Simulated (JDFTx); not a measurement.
Fe: equation of state with PBEsol

The system is Fe.

```xyz
1
Lattice="-1.4430 1.4430 1.4430 1.4430 -1.4430 1.4430 1.4430 1.4430 -1.4430" Properties=species:S:1:pos:R:3 pbc="T T T"
Fe    0.0000    0.0000    0.0000
```

- Program: JDFTx 1.7.0 (patched build)
- Task: equation of state
- Functional: PBEsol
- Potentials or basis: PseudoDojo-SR-PBEsol-0.4.1-standard
- Cutoff: 1225 eV
- Density cutoff: 4898 eV
- k mesh: 13 × 13 × 13
- Occupations: fermi-dirac, width 0.05 eV
- Spin: collinear spin, ferromagnetic start
- Starting moments: [3.0] μB
- Density cutoff over wavefunction cutoff: 4
- Max SCF steps: 100
- SCF threshold on the energy: 1e-09 Ha
- Solver of the electrons: scf

```yaml
Equilibrium_volume: "10.82 Å³/atom (rough: see the caveat)"
Bulk_modulus: 232 GPa (rough)
```

Energy against volume, from the lowest point:
```tsv
volume (Å³/atom)	energy (meV/atom)
11.298	0.00
11.538	14.66
11.778	33.22
12.019	55.01
12.259	78.79
12.499	103.46
12.740	130.07
```

Caveat: the minimum lies near or beyond the end of the volumes run; the fit is doubtful: noisy points or a state that changes with volume.
